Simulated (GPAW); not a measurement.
# ZnS (Wurtzite-2H) (P6_3mc) in GPAW: settings compared, part 3 of 3

GPAW 26.7.0. Earlier steps stand in the parts before.

## 6. Relaxation of cell and atoms, PBEsol, target pressure 2 GPa, at which the enthalpy is minimised

Input file run.py:

```python
from ase import Atoms
from ase.filters import FrechetCellFilter
from ase.io import write
from ase.optimize import BFGS
from ase.units import GPa
from gpaw import GPAW, PW, setup_paths

setup_paths.insert(0, '.')

atoms = Atoms(['Zn', 'Zn', 'S', 'S'],
              cell=[[3.811, 0.0, 0.0],
                    [-1.9055, 3.3004228138, 0.0],
                    [0.0, 0.0, 6.234]],
              scaled_positions=[[0.6666666667, 0.3333333333, 0.5],
                                [0.3333333333, 0.6666666667, 0.0],
                                [0.6666666667, 0.3333333333, 0.885],
                                [0.3333333333, 0.6666666667, 0.385]],
              pbc=True)

calc = GPAW(mode=PW(600),
            xc='PBEsol',
            kpts={'size': (5, 5, 3), 'gamma': True},
            occupations={'name': 'fermi-dirac', 'width': 0.05},
            nbands=31,
            convergence={'density': 1e-05, 'forces': 0.0001},
            maxiter=150,
            txt='gpaw.txt')
atoms.calc = calc
opt = BFGS(FrechetCellFilter(atoms, scalar_pressure=2 * GPa), trajectory='relax.traj', logfile='-')
done = opt.run(fmax=0.02, steps=60)
calc.write('gs.gpw')
write('result.traj', atoms)
print('Converged:', done)
print('Cell:', atoms.cell.cellpar().round(4))
print('Volume:', round(atoms.get_volume(), 4))
print(atoms.get_scaled_positions().round(5))
```

Potentials or basis: PAW data sets generated in the run's folder for this functional, pw.

The run is started by

```sh
> gpaw-setup -f PBEsol S Zn
> OMP_NUM_THREADS=1 python run.py
```

gpaw.txt:

```text
__  _  _
 | _ |_)|_||  |
 |__||  | ||/\| - 26.7.0

Input parameters:
  mode=PW(ecut=600.0),
  convergence={'density': 1e-05, 'forces': 0.0001},
  kpts=MonkhorstPack(size=(5, 5, 3), gamma=True),
  maxiter=150,
  nbands=31,
  occupations=Occupations(name='fermi-dirac', width=0.05),
  xc=XC(name='PBEsol')

Diagonalizing LCAO Hamiltonian
Converting LCAO to pw mode

            S

            Zn
        S

        Zn

Atoms  # Å, Bohr magnetons
|   | symbol |         x |        y |        z |    initial magnetic moments |
|---|--------|-----------|----------|----------|-----------------------------|
| 0 |     Zn |  1.905500 | 1.100141 | 3.117000 | ( 0.0000,  0.0000,  0.0000) |
| 1 |     Zn | -0.000000 | 2.200282 | 0.000000 | ( 0.0000,  0.0000,  0.0000) |
| 2 |      S |  1.905500 | 1.100141 | 5.517090 | ( 0.0000,  0.0000,  0.0000) |
| 3 |      S | -0.000000 | 2.200282 | 2.400090 | ( 0.0000,  0.0000,  0.0000) |
[... 210 lines left out ...]
Gap: 2.103 eV
Transition (v -> c):
  (s=0, k=0, n=17, [0.00, 0.00, 0.00]) -> (s=0, k=0, n=18, [0.00, 0.00, 0.00])
No difference between direct/indirect transitions

Stress tensor  # eV/Ang^3
|        x |         y |         z |
|----------|-----------|-----------|
| 0.003692 |  0.000000 |  0.000000 |
| 0.000000 |  0.003692 | -0.000000 |
| 0.000000 | -0.000000 |  0.016075 |

Forces  # eV/Ang
|       x |       y |        z |
|---------|---------|----------|
| 0.00000 | 0.00000 |  0.31544 |  # Zn   0
| 0.00000 | 0.00000 |  0.31547 |  # Zn   1
| 0.00000 | 0.00000 | -0.31543 |  # S    2
| 0.00000 | 0.00000 | -0.31543 |  # S    3

Interpolating wave functions to new cell

            S

            Zn
        S
[... 231 lines left out ...]
Forces  # eV/Ang
|        x |        y |        z |
|----------|----------|----------|
| -0.00000 |  0.00000 |  0.27700 |  # Zn   0
|  0.00000 |  0.00000 |  0.27696 |  # Zn   1
| -0.00000 |  0.00000 | -0.27693 |  # S    2
|  0.00000 | -0.00000 | -0.27694 |  # S    3

Interpolating wave functions to new cell

           S

        S  Zn

        Zn

Atoms  # Å, Bohr magnetons
|   | symbol |         x |        y |        z |    initial magnetic moments |
|---|--------|-----------|----------|----------|-----------------------------|
| 0 |     Zn |  1.884416 | 1.087968 | 3.099995 | ( 0.0000,  0.0000,  0.0000) |
| 1 |     Zn | -0.000000 | 2.175936 | 0.041034 | ( 0.0000,  0.0000,  0.0000) |
| 2 |      S |  1.884416 | 1.087968 | 5.373324 | ( 0.0000,  0.0000,  0.0000) |
| 3 |      S | -0.000000 | 2.175936 | 2.314366 | ( 0.0000,  0.0000,  0.0000) |

Unit cell  # Å
| periodic |         x |        y |         z |  lengths |     angles |
|----------|-----------|----------|-----------|----------|------------|
|      yes |  3.768832 | 0.000000 |  0.000000 | 3.768832 |  90.000000 |
|      yes | -1.884416 | 3.263904 | -0.000000 | 3.768832 |  90.000000 |
|      yes | -0.000000 | 0.000000 |  6.117913 | 6.117913 | 120.000000 |

Number of symmetries: 6
Symmetry operations  # r_c * U_cc + t_c -> r_c
|   | kind |            matrix            |
|---|------|------------------------------|
| 0 |  σ   |  1, 1, 0,  0,-1, 0,  0, 0, 1 |
| 1 |  E   |  1, 0, 0,  0, 1, 0,  0, 0, 1 |
| 2 |  C3  |  0, 1, 0, -1,-1, 0,  0, 0, 1 |
| 3 |  σ   |  0,-1, 0, -1, 0, 0,  0, 0, 1 |
| 4 |  σ   | -1, 0, 0,  1, 1, 0,  0, 0, 1 |
| 5 |  C3  | -1,-1, 0,  1, 0, 0,  0, 0, 1 |
[... 441 lines left out ...]
Stress tensor  # eV/Ang^3
|         x |         y |         z |
|-----------|-----------|-----------|
| -0.005123 | -0.000000 |  0.000000 |
| -0.000000 | -0.005123 |  0.000000 |
|  0.000000 | -0.000000 | -0.012079 |

Forces  # eV/Ang
|       x |       y |        z |
|---------|---------|----------|
| 0.00000 | 0.00000 | -0.03587 |  # Zn   0
| 0.00000 | 0.00000 | -0.03580 |  # Zn   1
| 0.00000 | 0.00000 |  0.03581 |  # S    2
| 0.00000 | 0.00000 |  0.03580 |  # S    3

Interpolating wave functions to new cell

           S

           Zn
        S

        Zn

Atoms  # Å, Bohr magnetons
|   | symbol |         x |        y |        z |    initial magnetic moments |
|---|--------|-----------|----------|----------|-----------------------------|
| 0 |     Zn |  1.886341 | 1.089080 | 3.101794 | ( 0.0000,  0.0000,  0.0000) |
| 1 |     Zn | -0.000000 | 2.178159 | 0.031622 | ( 0.0000,  0.0000,  0.0000) |
| 2 |      S |  1.886341 | 1.089080 | 5.402583 | ( 0.0000,  0.0000,  0.0000) |
| 3 |      S | -0.000000 | 2.178159 | 2.332412 | ( 0.0000,  0.0000,  0.0000) |

Unit cell  # Å
| periodic |         x |        y |         z |  lengths |     angles |
|----------|-----------|----------|-----------|----------|------------|
|      yes |  3.772683 | 0.000000 | -0.000000 | 3.772683 |  90.000000 |
|      yes | -1.886341 | 3.267239 |  0.000000 | 3.772683 |  90.000000 |
|      yes | -0.000000 | 0.000000 |  6.140340 | 6.140340 | 120.000000 |

Number of symmetries: 6
Symmetry operations  # r_c * U_cc + t_c -> r_c
|   | kind |            matrix            |
|---|------|------------------------------|
| 0 |  σ   |  1, 1, 0,  0,-1, 0,  0, 0, 1 |
| 1 |  E   |  1, 0, 0,  0, 1, 0,  0, 0, 1 |
| 2 |  C3  |  0, 1, 0, -1,-1, 0,  0, 0, 1 |
| 3 |  σ   |  0,-1, 0, -1, 0, 0,  0, 0, 1 |
| 4 |  σ   | -1, 0, 0,  1, 1, 0,  0, 0, 1 |
| 5 |  C3  | -1,-1, 0,  1, 0, 0,  0, 0, 1 |
[... 463 lines left out ...]
Atoms  # Å, Bohr magnetons
|   | symbol |         x |        y |        z |    initial magnetic moments |
|---|--------|-----------|----------|----------|-----------------------------|
| 0 |     Zn |  1.879066 | 1.084879 | 3.098124 | ( 0.0000,  0.0000,  0.0000) |
| 1 |     Zn | -0.000000 | 2.169758 | 0.030050 | ( 0.0000,  0.0000,  0.0000) |
| 2 |      S |  1.879066 | 1.084879 | 5.400458 | ( 0.0000,  0.0000,  0.0000) |
| 3 |      S | -0.000000 | 2.169758 | 2.332373 | ( 0.0000,  0.0000,  0.0000) |

Unit cell  # Å
| periodic |         x |         y |        z |  lengths |     angles |
|----------|-----------|-----------|----------|----------|------------|
|      yes |  3.758132 | -0.000000 | 0.000000 | 3.758132 |  90.000000 |
|      yes | -1.879066 |  3.254637 | 0.000000 | 3.758132 |  90.000000 |
|      yes |  0.000000 |  0.000000 | 6.136154 | 6.136154 | 120.000000 |

Number of symmetries: 6
Symmetry operations  # r_c * U_cc + t_c -> r_c
|   | kind |            matrix            |
|---|------|------------------------------|
| 0 |  σ   |  1, 1, 0,  0,-1, 0,  0, 0, 1 |
| 1 |  E   |  1, 0, 0,  0, 1, 0,  0, 0, 1 |
| 2 |  C3  |  0, 1, 0, -1,-1, 0,  0, 0, 1 |
| 3 |  σ   |  0,-1, 0, -1, 0, 0,  0, 0, 1 |
| 4 |  σ   | -1, 0, 0,  1, 1, 0,  0, 0, 1 |
| 5 |  C3  | -1,-1, 0,  1, 0, 0,  0, 0, 1 |
[... 194 lines left out ...]
Stress tensor  # eV/Ang^3
|         x |         y |         z |
|-----------|-----------|-----------|
| -0.012087 |  0.000000 | -0.000000 |
|  0.000000 | -0.012087 |  0.000000 |
| -0.000000 |  0.000000 | -0.014894 |

Forces  # eV/Ang
|        x |       y |        z |
|----------|---------|----------|
| -0.00000 | 0.00000 |  0.00978 |  # Zn   0
| -0.00000 | 0.00000 |  0.00974 |  # Zn   1
| -0.00000 | 0.00000 | -0.00979 |  # S    2
|  0.00000 | 0.00000 | -0.00974 |  # S    3

Interpolating wave functions to new cell

           S

           Zn
        S
[... 221 lines left out ...]
Stress tensor  # eV/Ang^3
|         x |         y |         z |
|-----------|-----------|-----------|
| -0.012296 |  0.000000 |  0.000000 |
|  0.000000 | -0.012296 |  0.000000 |
|  0.000000 |  0.000000 | -0.014151 |

Forces  # eV/Ang
|       x |        y |        z |
|---------|----------|----------|
| 0.00000 |  0.00000 |  0.01984 |  # Zn   0
| 0.00000 |  0.00000 |  0.01977 |  # Zn   1
| 0.00000 | -0.00000 | -0.01993 |  # S    2
| 0.00000 |  0.00000 | -0.01980 |  # S    3

Interpolating wave functions to new cell

           S

           Zn
        S
[... 222 lines left out ...]
Stress tensor  # eV/Ang^3
|         x |         y |         z |
|-----------|-----------|-----------|
| -0.012486 | -0.000000 | -0.000000 |
|  0.000000 | -0.012486 |  0.000000 |
|  0.000000 |  0.000000 | -0.013309 |

Forces  # eV/Ang
|        x |       y |        z |
|----------|---------|----------|
|  0.00000 | 0.00000 |  0.02629 |  # Zn   0
|  0.00000 | 0.00000 |  0.02631 |  # Zn   1
| -0.00000 | 0.00000 | -0.02625 |  # S    2
| -0.00000 | 0.00000 | -0.02631 |  # S    3

Interpolating wave functions to new cell

           S

           Zn
        S
[... 162 lines left out ...]
SCF iterations
|iter     | |      energy | eigst |  dens |force |
|---------|-|-------------|-------|-------|------|
|iter:   1| |  -15.285867 | -2.32 |       |      |
|iter:   2| |  -15.285828 | -4.28 | -2.93 |      |
|iter:   3| |  -15.285523c| -4.46 | -2.97 |      |
|iter:   4| |  -15.285520c| -6.49 | -3.62 |      |
|iter:   5| |  -15.285520c| -7.25 | -4.02 |      |
|iter:   6| |  -15.285520c| -7.96c| -4.68 |      |
|iter:   7| |  -15.285520c| -8.97c| -4.94 |      |
|iter:   8| |  -15.285520c| -7.92c| -5.76c|      |
|iter:   9| |  -15.285520c| -8.43c| -6.09c|-3.68 |
|iter:  10| |  -15.285520c|-10.05c| -6.56c|-4.29c|

Converged in 10 steps
Energy contributions relative to reference atoms: (reference = -119325.889879)

Energy contributions:
  Kinetic:          21.772336
  Coulomb:         -17.843513
  Zero:              0.066967
  External:          0.000000
  Xc:              -19.281310
  Entropy:          -0.000000
  Spinorbit:         0.000000
  ----------------------------
  Free energy:     -15.285520
  Extrapolated:    -15.285520
[... 277 lines left out ...]
Stress tensor  # eV/Ang^3
|         x |         y |         z |
|-----------|-----------|-----------|
| -0.012649 | -0.000000 |  0.000000 |
| -0.000000 | -0.012649 |  0.000000 |
| -0.000000 |  0.000000 | -0.011951 |

Forces  # eV/Ang
|       x |        y |        z |
|---------|----------|----------|
| 0.00000 |  0.00000 |  0.01389 |  # Zn   0
| 0.00000 | -0.00000 |  0.01400 |  # Zn   1
| 0.00000 |  0.00000 | -0.01378 |  # S    2
| 0.00000 |  0.00000 | -0.01400 |  # S    3

# Writing to gs.gpw (mode='')
```

Results:

* Free energy: -15.2858 eV
* Relaxed volume: 18.78 Å³/atom
* Relaxed cell: a = 3.753 Å, b = 3.753 Å, c = 6.159 Å, α = 90.00°, β = 90.00°, γ = 120.00°
* Space group after relaxing (to 0.05 Å): P6_3mc (No. 186)
* Energy change on relaxing (the enthalpy is what falls): -3.9 meV/atom
* Ionic steps: 11
* Pressure after relaxing: 2.0 GPa
* Largest force after relaxing: 0.014 eV/Å
* Band gap on the k mesh: 2.25 eV, direct

Forces on the atoms (eV/Å):
```
Zn   0.000  0.000  0.014
Zn   0.000  0.000  0.014
S    0.000  0.000 -0.014
S    0.000  0.000 -0.014
```

Step by step:
```csv
step,energy change (eV),largest force (eV/Å),pressure (GPa),volume (Å³)
1,0.0000,0.3155,-1.25,78.41
2,-0.0080,0.2770,-0.98,78.08
3,-0.0099,0.1996,1.89,75.26
4,-0.0216,0.0359,1.19,75.84
5,-0.0204,0.0378,1.37,75.69
6,-0.0142,0.0034,2.07,75.06
7,-0.0142,0.0098,2.09,75.05
8,-0.0144,0.0199,2.07,75.07
9,-0.0148,0.0263,2.04,75.09
10,-0.0153,0.0257,2.01,75.11
11,-0.0155,0.0140,1.99,75.13
```

Final structure:
```yaml
crystal:
  lattice:
    - [3.75287, 0.00000, 0.00000]
    - [-1.87643, 3.25008, 0.00000]
    - [0.00000, 0.00000, 6.15935]
  atoms:
    - { symbol: Zn, position: [0.66667, 0.33333, 0.50536] }
    - { symbol: Zn, position: [0.33333, 0.66667, 0.00536] }
    - { symbol: S, position: [0.66667, 0.33333, 0.87964] }
    - { symbol: S, position: [0.33333, 0.66667, 0.37964] }
```

Caveat: the real-space grid changes only in steps as the cell moves. As with any semilocal functional, this PBEsol gap is likely too small.

## 7. The runs side by side

```tsv
task	level	potentials or basis	cell	k mesh	cutoff (eV)	maxiter	optimizer	fmax	max steps	convergence	other keys	mesh quality	gap on the mesh (eV)	pressure (GPa)	relaxed volume (Å³/atom)	largest force (eV/Å)
relaxation of cell and atoms	PBE+D4	GPAW PAW data sets (gpaw-data 1.2.1), pw	relaxed	6 × 6 × 3	600	150	LBFGS	0.02 eV/Å	100	-	-	not flagged	2.23	0.0	19.47	-
single point	PBE	GPAW PAW data sets (gpaw-data 1.2.1), pw	as given	6 × 6 × 3	500	75	-	-	-	-	several, not listed	not flagged	2.24	2.2	-	0.33
single point	PBE	GPAW PAW data sets (gpaw-data 1.2.1), pw	as given	4 × 4 × 3	600	60	-	-	-	-	several, not listed	coarse	2.24	2.5	-	0.34
relaxation of cell and atoms	PBEsol	PAW data sets generated in the run's folder for this functional, pw	relaxed	5 × 5 × 3	600	150	BFGS	0.02 eV/Å	60	density=1e-05 forces=0.0001	-	not flagged	2.16	0.1	19.21	0.02
relaxation of cell and atoms	PBEsol	PAW data sets generated in the run's folder for this functional, pw	relaxed to 2 GPa	5 × 5 × 3	600	150	BFGS	0.02 eV/Å	60	density=1e-05 forces=0.0001	-	not flagged	2.25	2.0	-	0.01
```

Alike in all rows: no spin polarisation; smearing fermi-dirac 0.05 eV.

Caveats: some runs use coarse meshes; the real-space grid changes only in steps as the cell moves (some runs); the cutoff is short for stress and forces, so pressures can be off by a GPa or more (some runs).

Total energies depend on the potentials used, so only differences within one code and one set of settings carry meaning.
